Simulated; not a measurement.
CrCl₃: competing structures

The calculation used DFT PBE, scalar-relativistic, plane waves, PAW. Settings: cutoff 420 eV, Γ-centred meshes no coarser than 0.19 Å⁻¹ for metals and 0.3 Å⁻¹ for insulators (2π included), Gaussian smearing.

Temperature and zero-point effects are left out. The comparison covers the computed candidates alone. For metals, differences of a few meV/atom aren't resolved. No dispersion correction is applied, so the spacing between layers, chains or molecules is poorly fixed, and with it the volume and density (CrCl3 C2/m, CrCl3 R-3, CrCl3 I4/mmm). Compounds of this kind are mostly antiferromagnets with correlated d electrons. The runs began with parallel moments and used no Hubbard U, so such a phase can lie too high, and one that is known to be stable (NiO, say) can come out unstable. Magnetic atoms first started from parallel or listed moments, and other orders weren't tried. The functional can misorder magnetic and non-magnetic phases.

```tsv
#	started from	space group	atoms	V (Å³/atom)	ΔE (meV/atom)	gap on mesh (eV)	net m per atom / largest site m (μB)
1	database cell	C2/m (No. 12)	8	26.6	0	1.68	0.75 / 2.66
2	database cell	R-3 (No. 148)	8	26.5	0	1.72	0.75 / 2.66
3	TiAl3 (D0_22) type	I4/mmm (No. 139)	4	22.1	1193	0.00	1.14 / 3.99
4	A15 type	Pm-3n (No. 223)	8	19.7	1198	0.00	1.03 / 3.96
5	BiF3 (D0_3) type	Fm-3m (No. 225)	4	19.2	1243	0.00	0.75 / 3.75
```

The first two are tied within the noise. The first: Space group C2/m (No. 12), monoclinic, a = 6.062 Å, b = 10.500 Å, c = 6.949 Å, β = 105.9°. Cr has 6 Cl at 2.36 Å; Cl on Wyckoff site j (4 atoms of the primitive cell) is coordinated by 2 Cr at 2.36 Å; Cl on Wyckoff site i (2 atoms of the primitive cell) has 2 Cr at 2.36 Å. Its energy against the elements is -1.185 eV/atom. The zero of energy is the lowest elemental structures computed at the same level (Cl₂ as a molecule); no fitted shifts are applied.

Space group C2/m (No. 12). a = 6.062 Å, b = 10.500 Å, c = 6.949 Å, α = 90.00°, β = 105.88°, γ = 90.00°
```json
{"atom": "Cr", "site": "4h", "symmetry": "2", "x": "0.5000", "y": "0.3333", "z": "0.5000"}
{"atom": "Cl", "site": "8j", "symmetry": "1", "x": "0.2573", "y": "0.1801", "z": "0.3003"}
{"atom": "Cl", "site": "4i", "symmetry": "m", "x": "0.7975", "y": "0.0000", "z": "0.3002"}
```

The second: Space group R-3 (No. 148), trigonal, a = 6.062 Å, c = 20.021 Å. Cr is coordinated by 6 Cl at 2.36 Å; Cl is coordinated by 2 Cr at 2.36 Å.

Timing: 9 of the runs behind this (inputs of 2 to 8 atoms) took 5.9 s to 9.5 min of wall time each (median 61 s), on 1 to 4 threads of various AMD EPYC, Arm Neoverse and Intel Xeon processors (where recorded). Of these: PBE relaxation (2 atoms), 20 s on one thread; PBE cell relaxation (6 runs, 2 to 8 atoms), 10 s to 9.5 min each on 1 to 4 threads. Launch command of the longest: `dft run input.yaml --threads 1 --pin off --max-ram 2560MiB --backend cpu --events-out ev --progress --plain --runs-dir out`. Each time covers all that its run computed. Some hosts were shared, and the program was a development build.
